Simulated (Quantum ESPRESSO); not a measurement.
# CeO2 under changes of volume

One of the cells (13.175 Å³/atom); the others are scaled copies at fixed shape and fractional positions:

```
Ce O
1.0
     0.00000    2.70365    2.70365
     2.70365    0.00000    2.70365
     2.70365    2.70365    0.00000
Ce O
1 2
Direct
  0.00000 0.00000 0.00000
  0.75000 0.75000 0.75000
  0.25000 0.25000 0.25000
```

```yaml
Program: Quantum ESPRESSO 7.5
Functional: PBE
Potentials_or_basis: SSSP 1.3 efficiency PBE
Cutoff: 748 eV
Density_cutoff: 5987 eV
k_mesh: 9 × 9 × 9
Occupations: fermi-dirac, width 0.05 eV
Spin: collinear spin, ferromagnetic start
Starting_moments: "[1.0, 0.0, 0.0] μB"
```

```csv
volume (Å³/atom),energy over the lowest point (meV/atom),pressure (GPa),gap on the mesh (eV)
12.385,75.83,20.8,2.20
12.648,45.76,15.5,2.14
12.912,?,?,?
13.175,9.51,6.5,2.02
13.439,1.75,2.7,1.96
13.702,0.00,-0.8,1.90
13.966,3.63,-3.9,1.84
```

Question: What does the run at 12.912 Å³/atom give?

Answer: Energy over the lowest point 23.93 meV/atom; pressure 10.8 GPa; gap on the mesh 2.08 eV.

Worked out: A Birch-Murnaghan fit of order 3 (a polynomial in V^(-2/3)) to the other rows has its minimum at 13.65 Å³/atom with B0 = V·E''(V) = 173 GPa and B' = 4.6. It gives 23.88 meV/atom at 12.912 Å³/atom, against the run's 23.93, and -dE/dV = 10.9 GPa, against 10.8. A straight line through the other rows of the gap, of slope -2.99 eV per unit of ln V, gives 2.08 eV, against the run's 2.08.

Energies are extrapolated to zero smearing.

Caveats: the magnetic or orbital state may not be the lowest; spin-orbit coupling is left out, which moves the levels of the heavy elements; an odd mesh through Γ misses points on the zone boundary, where band edges often lie; without U or exact exchange the f levels are misplaced, which can shift volumes.

Timing: 7 timed runs behind this (PBE single point; inputs of 3 atoms) needed 2.3 to 3.5 min of wall time each (median 2.7 min), on one thread of Arm Neoverse V1. Launch command: `OMP_NUM_THREADS=1 pw.x -in pw.in > pw.out`. The hosts were shared with other jobs, which can slow a run.
